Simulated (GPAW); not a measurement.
# TaN (Fm-3m) in GPAW: further runs

One crystal, TaN, is run at these levels: PBEsol, PBEsol+D3, PBEsol+D3(BJ); tasks: relaxation of cell and atoms.

All numbers are computed with GPAW 26.7.0; they aren't measurements. Logs are shortened: lines on timing, memory, paths and dates and some standing lists are left out, and cuts for length are marked. The log counts tension as positive stress, the text compression.

## (1) Starting point

It takes space group Fm-3m (No. 225, cubic). Conventional cell: a = 4.423 Å, b = 4.423 Å, c = 4.423 Å, α = 90.00°, β = 90.00°, γ = 90.00°. Ta (site symmetry m-3m) is surrounded by 6 N at 2.21 Å. N (site symmetry m-3m) is surrounded by 6 Ta at 2.21 Å.

The cell comes from a database or a generator and needn't be the stable form of this composition.

## (2) Relaxation of cell and atoms, PBEsol

The input, run.py:

```python
from ase import Atoms
from ase.filters import FrechetCellFilter
from ase.io import write
from ase.optimize import BFGS
from gpaw import GPAW, PW, setup_paths

setup_paths.insert(0, '.')

atoms = Atoms(['Ta', 'N'],
              cell=[[0.0, 2.211323, 2.211323],
                    [2.211323, 0.0, 2.211323],
                    [2.211323, 2.211323, 0.0]],
              scaled_positions=[[0.5, 0.5, 0.5],
                                [0.0, 0.0, 0.0]],
              pbc=True)

calc = GPAW(mode=PW(800),
            xc='PBEsol',
            kpts={'size': (10, 10, 10), 'gamma': True},
            occupations={'name': 'fermi-dirac', 'width': 0.05},
            nbands=19,
            convergence={'density': 1e-05, 'forces': 0.0001},
            maxiter=150,
            txt='gpaw.txt')
atoms.calc = calc
opt = BFGS(FrechetCellFilter(atoms), trajectory='relax.traj', logfile='-')
done = opt.run(fmax=0.02, steps=60)
calc.write('gs.gpw')
write('result.traj', atoms)
print('Converged:', done)
print('Cell:', atoms.cell.cellpar().round(4))
print('Volume:', round(atoms.get_volume(), 4))
print(atoms.get_scaled_positions().round(5))
```

Potentials or basis: PAW data sets generated in the run's folder for this functional, pw.

On the command line:

```bash
> gpaw-setup -f PBEsol N Ta
> OMP_NUM_THREADS=1 python run.py
```

gpaw.txt:

```text
__  _  _
 | _ |_)|_||  |
 |__||  | ||/\| - 26.7.0

Input parameters:
  mode=PW(ecut=800.0),
  convergence={'density': 1e-05, 'forces': 0.0001},
  kpts=MonkhorstPack(size=(10, 10, 10), gamma=True),
  maxiter=150,
  nbands=19,
  occupations=Occupations(name='fermi-dirac', width=0.05),
  xc=XC(name='PBEsol')

Diagonalizing LCAO Hamiltonian
Converting LCAO to pw mode

              Ta

       N

Atoms  # Å, Bohr magnetons
|   | symbol |        x |        y |        z |    initial magnetic moments |
|---|--------|----------|----------|----------|-----------------------------|
| 0 |     Ta | 2.211323 | 2.211323 | 2.211323 | ( 0.0000,  0.0000,  0.0000) |
| 1 |      N | 0.000000 | 0.000000 | 0.000000 | ( 0.0000,  0.0000,  0.0000) |

Unit cell  # Å
| periodic |        x |        y |        z |  lengths |    angles |
|----------|----------|----------|----------|----------|-----------|
|      yes | 0.000000 | 2.211323 | 2.211323 | 3.127283 | 60.000000 |
|      yes | 2.211323 | 0.000000 | 2.211323 | 3.127283 | 60.000000 |
|      yes | 2.211323 | 2.211323 | 0.000000 | 3.127283 | 60.000000 |

Number of symmetries: 48
Symmetry operations  # r_c * U_cc + t_c -> r_c
|    | kind |            matrix            |
|----|------|------------------------------|
|  0 |  σ   |  1, 0, 0,  1, 0,-1,  1,-1, 0 |
|  1 |  C2  |  1, 0, 0,  1,-1, 0,  1, 0,-1 |
|  2 |  E   |  1, 0, 0,  0, 1, 0,  0, 0, 1 |
|  3 |  σ   |  1, 0, 0,  0, 0, 1,  0, 1, 0 |
|  4 |  C4  |  1, 0,-1,  1, 0, 0,  1,-1, 0 |
|  5 |  S6  |  1, 0,-1,  1,-1, 0,  1, 0, 0 |
|  6 |  σ   |  1, 0,-1,  0, 1,-1,  0, 0,-1 |
|  7 |  C3  |  1, 0,-1,  0, 0,-1,  0, 1,-1 |
|  8 |  S6  |  1,-1, 0,  1, 0, 0,  1, 0,-1 |
|  9 |  C4  |  1,-1, 0,  1, 0,-1,  1, 0, 0 |
| 10 |  C3  |  1,-1, 0,  0,-1, 1,  0,-1, 0 |
| 11 |  σ   |  1,-1, 0,  0,-1, 0,  0,-1, 1 |
| 12 |  σ   |  0, 1, 0,  1, 0, 0,  0, 0, 1 |
| 13 |  C4  |  0, 1, 0,  0, 1,-1, -1, 1, 0 |
[... 209 lines left out ...]
|          7 |        11.348 |     2.000 |
|          8 |        13.018 |     2.000 |
[... 8 lines left out ...]
|         17 |        38.829 |     0.000 |
|         18 |        41.145 |     0.000 |

No gap
No difference between direct/indirect transitions

Stress tensor  # eV/Ang^3
|        x |         y |         z |
|----------|-----------|-----------|
| 0.069209 |  0.000000 |  0.000000 |
| 0.000000 |  0.069209 | -0.000000 |
| 0.000000 | -0.000000 |  0.069209 |

Forces  # eV/Ang
|        x |       y |       z |
|----------|---------|---------|
| -0.00000 | 0.00000 | 0.00000 |  # Ta   0
|  0.00000 | 0.00000 | 0.00000 |  # N    1

Interpolating wave functions to new cell

              Ta

       N

Atoms  # Å, Bohr magnetons
|   | symbol |        x |        y |        z |    initial magnetic moments |
|---|--------|----------|----------|----------|-----------------------------|
| 0 |     Ta | 2.199534 | 2.199534 | 2.199534 | ( 0.0000,  0.0000,  0.0000) |
| 1 |      N | 0.000000 | 0.000000 | 0.000000 | ( 0.0000,  0.0000,  0.0000) |

Unit cell  # Å
| periodic |        x |        y |        z |  lengths |    angles |
|----------|----------|----------|----------|----------|-----------|
|      yes | 0.000000 | 2.199534 | 2.199534 | 3.110611 | 60.000000 |
|      yes | 2.199534 | 0.000000 | 2.199534 | 3.110611 | 60.000000 |
|      yes | 2.199534 | 2.199534 | 0.000000 | 3.110611 | 60.000000 |

Number of symmetries: 48
Symmetry operations  # r_c * U_cc + t_c -> r_c
|    | kind |            matrix            |
|----|------|------------------------------|
|  0 |  σ   |  1, 0, 0,  1, 0,-1,  1,-1, 0 |
|  1 |  C2  |  1, 0, 0,  1,-1, 0,  1, 0,-1 |
|  2 |  E   |  1, 0, 0,  0, 1, 0,  0, 0, 1 |
|  3 |  σ   |  1, 0, 0,  0, 0, 1,  0, 1, 0 |
|  4 |  C4  |  1, 0,-1,  1, 0, 0,  1,-1, 0 |
|  5 |  S6  |  1, 0,-1,  1,-1, 0,  1, 0, 0 |
|  6 |  σ   |  1, 0,-1,  0, 1,-1,  0, 0,-1 |
|  7 |  C3  |  1, 0,-1,  0, 0,-1,  0, 1,-1 |
|  8 |  S6  |  1,-1, 0,  1, 0, 0,  1, 0,-1 |
|  9 |  C4  |  1,-1, 0,  1, 0,-1,  1, 0, 0 |
| 10 |  C3  |  1,-1, 0,  0,-1, 1,  0,-1, 0 |
| 11 |  σ   |  1,-1, 0,  0,-1, 0,  0,-1, 1 |
| 12 |  σ   |  0, 1, 0,  1, 0, 0,  0, 0, 1 |
| 13 |  C4  |  0, 1, 0,  0, 1,-1, -1, 1, 0 |
[... 208 lines left out ...]
|          7 |        11.579 |     2.000 |
|          8 |        13.249 |     2.000 |
[... 8 lines left out ...]
|         17 |        39.412 |     0.000 |
|         18 |        41.763 |     0.000 |

No gap
No difference between direct/indirect transitions

Stress tensor  # eV/Ang^3
|         x |         y |         z |
|-----------|-----------|-----------|
|  0.037101 | -0.000000 |  0.000000 |
| -0.000000 |  0.037101 | -0.000000 |
|  0.000000 | -0.000000 |  0.037101 |

Forces  # eV/Ang
|        x |       y |        z |
|----------|---------|----------|
|  0.00000 | 0.00000 |  0.00000 |  # Ta   0
| -0.00000 | 0.00000 | -0.00000 |  # N    1

Interpolating wave functions to new cell

              Ta

       N

Atoms  # Å, Bohr magnetons
|   | symbol |        x |        y |         z |    initial magnetic moments |
|---|--------|----------|----------|-----------|-----------------------------|
| 0 |     Ta | 2.186444 | 2.186444 |  2.186444 | ( 0.0000,  0.0000,  0.0000) |
| 1 |      N | 0.000000 | 0.000000 | -0.000000 | ( 0.0000,  0.0000,  0.0000) |

Unit cell  # Å
| periodic |         x |        y |        z |  lengths |    angles |
|----------|-----------|----------|----------|----------|-----------|
|      yes | -0.000000 | 2.186444 | 2.186444 | 3.092099 | 60.000000 |
|      yes |  2.186444 | 0.000000 | 2.186444 | 3.092099 | 60.000000 |
|      yes |  2.186444 | 2.186444 | 0.000000 | 3.092099 | 60.000000 |

Number of symmetries: 48
Symmetry operations  # r_c * U_cc + t_c -> r_c
|    | kind |            matrix            |
|----|------|------------------------------|
|  0 |  σ   |  1, 0, 0,  1, 0,-1,  1,-1, 0 |
|  1 |  C2  |  1, 0, 0,  1,-1, 0,  1, 0,-1 |
|  2 |  E   |  1, 0, 0,  0, 1, 0,  0, 0, 1 |
|  3 |  σ   |  1, 0, 0,  0, 0, 1,  0, 1, 0 |
|  4 |  C4  |  1, 0,-1,  1, 0, 0,  1,-1, 0 |
|  5 |  S6  |  1, 0,-1,  1,-1, 0,  1, 0, 0 |
|  6 |  σ   |  1, 0,-1,  0, 1,-1,  0, 0,-1 |
|  7 |  C3  |  1, 0,-1,  0, 0,-1,  0, 1,-1 |
|  8 |  S6  |  1,-1, 0,  1, 0, 0,  1, 0,-1 |
|  9 |  C4  |  1,-1, 0,  1, 0,-1,  1, 0, 0 |
| 10 |  C3  |  1,-1, 0,  0,-1, 1,  0,-1, 0 |
| 11 |  σ   |  1,-1, 0,  0,-1, 0,  0,-1, 1 |
| 12 |  σ   |  0, 1, 0,  1, 0, 0,  0, 0, 1 |
| 13 |  C4  |  0, 1, 0,  0, 1,-1, -1, 1, 0 |
[... 208 lines left out ...]
|          7 |        11.838 |     2.000 |
|          8 |        13.509 |     2.000 |
[... 8 lines left out ...]
|         17 |        40.073 |     0.000 |
|         18 |        42.457 |     0.000 |

No gap
No difference between direct/indirect transitions

Stress tensor  # eV/Ang^3
|         x |         y |         z |
|-----------|-----------|-----------|
| -0.001582 |  0.000000 |  0.000000 |
|  0.000000 | -0.001582 | -0.000000 |
|  0.000000 | -0.000000 | -0.001582 |

Forces  # eV/Ang
|       x |        y |        z |
|---------|----------|----------|
| 0.00000 | -0.00000 | -0.00000 |  # Ta   0
| 0.00000 | -0.00000 | -0.00000 |  # N    1

# Writing to gs.gpw (mode='')
```

Wall time 53 s (1 thread of Arm Neoverse V2, shared host); peak memory 0.21 GiB.

Results:

```
Free energy                            : -21.3762 eV
Relaxed volume                         : 10.45 Å³/atom
Relaxed cell                           : a = 3.092 Å, b = 3.092 Å, c = 3.092 Å, α = 60.00°, β = 60.00°, γ = 60.00°
Space group after relaxing (to 0.05 Å) : Fm-3m (No. 225)
Energy gained by relaxing              : 11.2 meV/atom
Ionic steps                            : 3
Pressure after relaxing                : 0.3 GPa
Band gap on the k mesh                 : none (metal or under the smearing width)
```

Step by step:
| step | energy change (eV) | largest force (eV/Å) | pressure (GPa) | volume (Å³) |
| --- | --- | --- | --- | --- |
| 1 | 0.0000 | 0.0000 | -11.09 | 21.63 |
| 2 | -0.0170 | 0.0000 | -5.94 | 21.28 |
| 3 | -0.0224 | 0.0000 | 0.25 | 20.90 |

Final structure:
```
Ta N
1.0
     0.00000    2.18644    2.18644
     2.18644    0.00000    2.18644
     2.18644    2.18644    0.00000
Ta N
1 1
Direct
  0.50000 0.50000 0.50000
  0.00000 0.00000 0.00000
```

Levels at points of the mesh, in eV from the Fermi level:
| k point | band 5 | band 6 | band 7 | band 8 | band 9 | band 10 | band 11 | band 12 | band 13 | band 14 |
| --- | --- | --- | --- | --- | --- | --- | --- | --- | --- | --- |
| (0.00, 0.00, 0.00) | -18.90 | -3.86 | -3.86 | -3.86 | -2.19 | -2.19 | -2.19 | 0.01 | 0.01 | 1.71 |
| (0.50, 0.50, 0.00) | -17.63 | -6.67 | -5.62 | -4.67 | -4.67 | 2.12 | 3.61 | 3.61 | 4.71 | 6.96 |
| (0.50, 0.50, 0.50) | -15.77 | -10.51 | -7.69 | -7.69 | 1.93 | 1.93 | 2.04 | 3.81 | 7.69 | 7.69 |

Caveat: the real-space grid changes only in steps as the cell moves.

## (3) Relaxation of cell and atoms, PBEsol+D3

run.py, as its differences from that of step 2:

```diff
@@ -1,2 +1,3 @@
 from ase import Atoms
+from ase.calculators.mixing import SumCalculator
 from ase.filters import FrechetCellFilter
@@ -4,2 +5,3 @@
 from ase.optimize import BFGS
+from dftd3.ase import DFTD3
 from gpaw import GPAW, PW, setup_paths
@@ -24,3 +26,3 @@
             txt='gpaw.txt')
-atoms.calc = calc
+atoms.calc = SumCalculator([calc, DFTD3(method='pbesol', damping='d3zero')])
 opt = BFGS(FrechetCellFilter(atoms), trajectory='relax.traj', logfile='-')
```

Potentials or basis: PAW data sets generated in the run's folder for this functional, pw.

On the command line:

```bash
> gpaw-setup -f PBEsol N Ta
> OMP_NUM_THREADS=1 python run.py
```

Run time: 68 s. Hardware: 1 thread of Arm Neoverse V2, shared host; peak memory 0.24 GiB.

The run converged. Its results:

- Free energy: -22.0080 eV
- Relaxed volume: 10.29 Å³/atom
- Relaxed cell: a = 3.076 Å, b = 3.076 Å, c = 3.076 Å, α = 60.00°, β = 60.00°, γ = 60.00°
- Space group after relaxing (to 0.05 Å): Fm-3m (No. 225)
- Energy gained by relaxing: 26.7 meV/atom
- Ionic steps: 4
- Pressure after relaxing: 0.0 GPa
- Band gap on the k mesh: none (metal or under the smearing width)
- Dispersion energy per atom: -0.320 eV

Step by step:
| step | energy change (eV) | largest force (eV/Å) | pressure (GPa) | volume (Å³) |
| --- | --- | --- | --- | --- |
| 1 | 0.0000 | 0.0000 | -16.75 | 21.63 |
| 2 | -0.0400 | 0.0000 | -9.10 | 21.11 |
| 3 | -0.0533 | 0.0000 | 0.62 | 20.54 |
| 4 | -0.0535 | 0.0000 | -0.02 | 20.57 |

Final structure:
```yaml
crystal:
  lattice:
    - [0.00000, 2.17486, 2.17486]
    - [2.17486, 0.00000, 2.17486]
    - [2.17486, 2.17486, 0.00000]
  atoms:
    - { symbol: Ta, position: [0.50000, 0.50000, 0.50000] }
    - { symbol: N, position: [0.00000, 0.00000, 0.00000] }
```

Levels at points of the mesh, in eV from the Fermi level:
| k point | band 7 | band 8 | band 9 | band 10 | band 11 | band 12 |
| --- | --- | --- | --- | --- | --- | --- |
| (0.00, 0.00, 0.00) | -3.90 | -3.90 | -2.23 | -2.23 | -2.23 | 0.02 |
| (0.50, 0.50, 0.00) | -5.73 | -4.70 | -4.70 | 2.17 | 3.70 | 3.70 |
| (0.50, 0.50, 0.50) | -7.81 | -7.81 | 1.98 | 1.98 | 2.09 | 3.86 |

Caveat: the real-space grid changes only in steps as the cell moves; pairwise dispersion overbinds metals, which lowers pressure and volume.

## (4) Relaxation of cell and atoms, PBEsol+D3(BJ)

run.py, as its differences from that of step 3:

```diff
@@ -26,3 +26,3 @@
             txt='gpaw.txt')
-atoms.calc = SumCalculator([calc, DFTD3(method='pbesol', damping='d3zero')])
+atoms.calc = SumCalculator([calc, DFTD3(method='pbesol', damping='d3bj')])
 opt = BFGS(FrechetCellFilter(atoms), trajectory='relax.traj', logfile='-')
```

On the command line:

```bash
> gpaw-setup -f PBEsol N Ta
> OMP_NUM_THREADS=1 python run.py
```

Wall time 68 s (1 thread of Arm Neoverse V2, shared host); peak memory 0.23 GiB.

It converged, with:

- Free energy: -22.3307 eV
- Relaxed volume: 10.25 Å³/atom
- Relaxed cell: a = 3.072 Å, b = 3.072 Å, c = 3.072 Å, α = 60.00°, β = 60.00°, γ = 60.00°
- Space group after relaxing (to 0.05 Å): Fm-3m (No. 225)
- Energy gained by relaxing: 30.8 meV/atom
- Ionic steps: 4
- Pressure after relaxing: 0.0 GPa
- Band gap on the k mesh: none (metal or under the smearing width)
- Dispersion energy per atom: -0.483 eV

The path:
| step | energy change (eV) | largest force (eV/Å) | pressure (GPa) | volume (Å³) |
| --- | --- | --- | --- | --- |
| 1 | 0.0000 | 0.0000 | -17.92 | 21.63 |
| 2 | -0.0459 | 0.0000 | -9.77 | 21.07 |
| 3 | -0.0614 | 0.0000 | 0.71 | 20.46 |
| 4 | -0.0616 | 0.0000 | -0.02 | 20.50 |

Final structure:
```
Ta N
1.0
     0.00000    2.17234    2.17234
     2.17234    0.00000    2.17234
     2.17234    2.17234    0.00000
Ta N
1 1
Direct
  0.50000 0.50000 0.50000
  0.00000 0.00000 0.00000
```

Levels at points of the mesh, in eV from the Fermi level:
| k point | band 6 | band 7 | band 8 | band 9 | band 10 | band 11 | band 12 | band 13 |
| --- | --- | --- | --- | --- | --- | --- | --- | --- |
| (0.00, 0.00, 0.00) | -3.91 | -3.91 | -3.91 | -2.24 | -2.24 | -2.24 | 0.02 | 0.02 |
| (0.50, 0.50, 0.00) | -6.71 | -5.75 | -4.71 | -4.71 | 2.18 | 3.73 | 3.73 | 4.93 |
| (0.50, 0.50, 0.50) | -10.67 | -7.83 | -7.83 | 1.99 | 1.99 | 2.11 | 3.87 | 7.90 |

Caveat: the real-space grid changes only in steps as the cell moves; pairwise dispersion overbinds metals, which lowers pressure and volume. Spin-orbit coupling is left out, which matters for the levels of Ta.

## (5) Overview

```csv
level,gap on the mesh (eV),pressure (GPa),relaxed volume (Å³/atom)
PBEsol,none,0.3,10.45
PBEsol+D3,none,0.0,10.29
PBEsol+D3(BJ),none,0.0,10.25
```

Alike in all rows: task relaxation of cell and atoms; potentials or basis PAW data sets generated in the run's folder for this functional, pw; no spin polarisation; cell relaxed; k mesh 10 × 10 × 10; cutoff (eV) 800; smearing fermi-dirac 0.05 eV.

Caveats: the real-space grid changes only in steps as the cell moves; pairwise dispersion overbinds metals, which lowers pressure and volume (some runs).

Total energies depend on the potentials used, so only differences within one code and one set of settings carry meaning.
